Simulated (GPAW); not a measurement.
The system is AgCl.

```xyz
2
Lattice="3.4340 0.0000 0.0000 0.0000 3.4340 0.0000 0.0000 0.0000 3.4340" Properties=species:S:1:pos:R:3 pbc="T T T"
Ag    0.0000    0.0000    0.0000
Cl    1.7170    1.7170    1.7170
```

Measurements of this composition are mostly on another form, of space group No. 225.

* Program: GPAW 26.7.0
* Task: relaxation of cell and atoms
* Functional: revPBE
* Potentials or basis: the program's PAW data sets (release 1.2.1) made for this functional
* Cutoff: 600 eV
* Basis: pw
* k mesh: 8 × 8 × 8
* Occupations: improved-tetrahedron-method
* Spin: no spin polarisation

At the start: pressure 2.3 GPa; volume 20.25 Å³/atom.

**Question.** Where does the relaxation end?

**Answer.** Over 4 steps the energy falls by 8.2 meV/atom and the volume is 21.35 Å³/atom (+5.5 %); space group Pm-3m (No. 221, to 0.05 Å).

Step by step:
| step | energy change (eV) | largest force (eV/Å) | pressure (GPa) | volume (Å³) |
| --- | --- | --- | --- | --- |
| 1 | 0.0000 | 0.0000 | 2.31 | 40.49 |
| 2 | -0.0035 | 0.0000 | 2.00 | 40.75 |
| 3 | -0.0162 | 0.0000 | 0.15 | 42.55 |
| 4 | -0.0164 | 0.0000 | 0.01 | 42.71 |

Final structure:
```yaml
crystal:
  lattice:
    - [3.49549, 0.00000, 0.00000]
    - [0.00000, 3.49549, 0.00000]
    - [0.00000, 0.00000, 3.49549]
  atoms:
    - { symbol: Ag, position: [0.00000, 0.00000, 0.00000] }
    - { symbol: Cl, position: [0.50000, 0.50000, 0.50000] }
```

Caveat: the real-space grid changes only in steps as the cell moves.

Cost: the revPBE cell relaxation behind this (2 atoms in its input) took 58 s (wall time) on one thread of Arm Neoverse V1. The host was shared with other jobs.
